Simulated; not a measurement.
Crystal: KNiF3.

```xyz
5
Lattice="4.0000 0.0000 0.0000 0.0000 4.0000 0.0000 0.0000 0.0000 4.0000" Properties=species:S:1:pos:R:3 pbc="T T T"
Ni    2.0000    2.0000    2.0000
K     0.0000    0.0000    0.0000
F     2.0000    0.0000    2.0000
F     0.0000    2.0000    2.0000
F     2.0000    2.0000    0.0000
```

Base run:

| Property | Result |
| --- | --- |
| Program | unnamed code |
| Functional | LDA |
| Potentials or basis | all-electron LAPW, scalar-relativistic |
| Cutoff | 393 eV |
| Density cutoff | 1570 eV |
| Basis error allowed | 0.002 eV/atom |
| k mesh | 7 × 7 × 7 |
| Occupations | fermi-dirac, width 0.05 eV |
| Spin | collinear spin, ferromagnetic start |
| Starting moments | [1.0, 0.0, 0.0, 0.0, 0.0] μB |

Its results: pressure -5.5 GPa; net moment 1.92 μB per cell; site moments Ni +1.65; K -0.00; F +0.09 μB.

The run is repeated on the same cell with these changes: functional from LDA to r2SCAN. What comes out?

Pressure 0.5 GPa; net moment 2.00 μB per cell; site moments Ni +1.80; K -0.00; F +0.06 μB.

Caveats: a cell with one magnetic atom can't hold antiferromagnetic order, which such compounds often take.

Not every run made on this cell is shown here.

Wall-clock times with 5 atoms in the input: LDA band structure, 46 s; r2SCAN band structure, 67 s. They ran on 4 threads of Intel Xeon at 2.5 GHz (Skylake/Cascade Lake). The times give a sense of scale, and aren't a controlled comparison. The hosts were shared with other jobs. The program was a development build.
